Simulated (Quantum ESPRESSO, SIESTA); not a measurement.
Given: the input of a run of Quantum ESPRESSO 7.5 on LaN. The cell comes from a database or a generator and needn't be the stable form of this composition.

File pw.in:

```
&CONTROL
  calculation = 'scf'
  prefix = 'pwscf'
  outdir = './tmp'
  pseudo_dir = './pseudo'
  tprnfor = .true.
  tstress = .true.
  disk_io = 'low'
/
&SYSTEM
  ibrav = 0
  celldm(1) = 8
  nat = 4
  ntyp = 2
  ecutwfc = 45
  ecutrho = 360
  nbnd = 24
  occupations = 'smearing'
  smearing = 'fd'
  degauss = 0.00367493
/
&ELECTRONS
  conv_thr = 8d-10
  electron_maxstep = 120
  mixing_beta = 0.5
/
ATOMIC_SPECIES
La   138.9055 la_pbesol_v1.uspp.F.UPF
N     14.0070 n_pbesol_v1.2.uspp.F.UPF
CELL_PARAMETERS alat
  1.0531644475940   0.0000000000000   0.0000000000000
  0.0000000000000   1.0531644475940   0.0000000000000
  0.0000000000000   0.0000000000000   0.8872521630302
ATOMIC_POSITIONS crystal
La     0.0000000000    0.5000000000    0.7385100000
La     0.5000000000    0.0000000000    0.2614900000
N      0.0000000000    0.0000000000    0.0000000000
N      0.5000000000    0.5000000000    0.0000000000
K_POINTS automatic
6 6 7 0 0 0
```

The input pp_density.in:

```
&INPUTPP
  prefix = 'pwscf'
  outdir = './tmp'
  filplot = 'density.dat'
  plot_num = 0
/
&PLOT
  nfile = 1
  filepp(1) = 'density.dat'
  iflag = 3
  output_format = 6
  fileout = 'density.cube'
/
```

pp_potential.in

```
&INPUTPP
  prefix = 'pwscf'
  outdir = './tmp'
  filplot = 'potential.dat'
  plot_num = 11
/
&PLOT
  nfile = 1
  filepp(1) = 'potential.dat'
  iflag = 3
  output_format = 6
  fileout = 'potential.cube'
/
```

Potentials or basis: GBRV 1.5 PBEsol.

Command:

```sh
$ OMP_NUM_THREADS=1 mpirun -n 2 pw.x -nk 2 -in pw.in > pw.out
$ OMP_NUM_THREADS=1 mpirun -n 1 pp.x -in pp_density.in > pp_density.out
$ OMP_NUM_THREADS=1 mpirun -n 1 pp.x -in pp_potential.in > pp_potential.out
```

Question: Translate it to SIESTA 5.4.2. Potentials or basis there: files PseudoDojo sr-pbesol-0.4.1-standard, DZP (energy shift 0.003 Ry; two zetas on semicore shells).

Answer: As run (cutoffs and basis follow the program's own potentials, and thresholds, step limits or extra output files can differ):

File LaN.fdf:

```
SystemName                      LaN
SystemLabel                     LaN
NumberOfSpecies                 2
NumberOfAtoms                   4
%block ChemicalSpeciesLabel
  1  57 La
  2   7 N
%endblock ChemicalSpeciesLabel

LatticeConstant                 1.0 Ang
%block LatticeVectors
     4.4584850000     0.0000000000     0.0000000000
     0.0000000000     4.4584850000     0.0000000000
     0.0000000000     0.0000000000     3.7561090000
%endblock LatticeVectors
AtomicCoordinatesFormat         Fractional
%block AtomicCoordinatesAndAtomicSpecies
     0.0000000000     0.5000000000     0.7385100000  1  La
     0.5000000000     0.0000000000     0.2614900000  1  La
     0.0000000000     0.0000000000     0.0000000000  2  N
     0.5000000000     0.5000000000     0.0000000000  2  N
%endblock AtomicCoordinatesAndAtomicSpecies

%block kgrid.MonkhorstPack
    6   0   0  0.0
    0   6   0  0.0
    0   0   7  0.0
%endblock kgrid.MonkhorstPack
XC.Functional                   GGA
XC.Authors                      PBEsol
PAO.BasisSize                   DZP
PAO.EnergyShift                 0.003 Ry
Mesh.Cutoff                     800 Ry
OccupationFunction              FD
ElectronicTemperature           0.05 eV
MaxSCFIterations                120
SCF.MustConverge                false
SCF.Mixer.Method                Pulay
SCF.Mixer.Weight                0.25
SCF.Mixer.History               8
SCF.DM.Tolerance                5.0e-05
SCF.H.Tolerance                 1.0e-03 eV
WriteForces                     true
Charge.Mulliken                 end
Charge.Hirshfeld                end
Charge.Voronoi                  end
SaveRho                         true
SaveElectrostaticPotential      true
%block PAO.Basis
  La 5
  n=5 0 2
    4.181 0.000
  n=6 0 2
    9.500 0.000
  n=5 1 2
    4.927 0.000
  n=6 1 1
    9.500
  n=5 2 2
    8.463 0.000
%endblock PAO.Basis
```

Potentials or basis: PseudoDojo 0.4 standard (PBEsol files), converted to PSML, two zetas on semicore shells, DZP (energy shift 0.003 Ry; two zetas on semicore shells).

Run with:

```sh
$ siesta LaN.fdf > LaN.out 2>&1
```

Both were run:

|  | Quantum ESPRESSO | SIESTA |
| --- | --- | --- |
| Pressure | -3.8 GPa | 3.7 GPa |

The two runs disagree by more than potentials and bases usually give (in gap, levels, pressure or energy); the cause wasn't traced.

Pressure is positive in compression.

Wall-clock times with 4 atoms in the input: PBEsol single point in Quantum ESPRESSO, 64 s on 2 MPI ranks of Arm Neoverse V1. Time covers all that its run computed. The hosts were shared with other jobs.
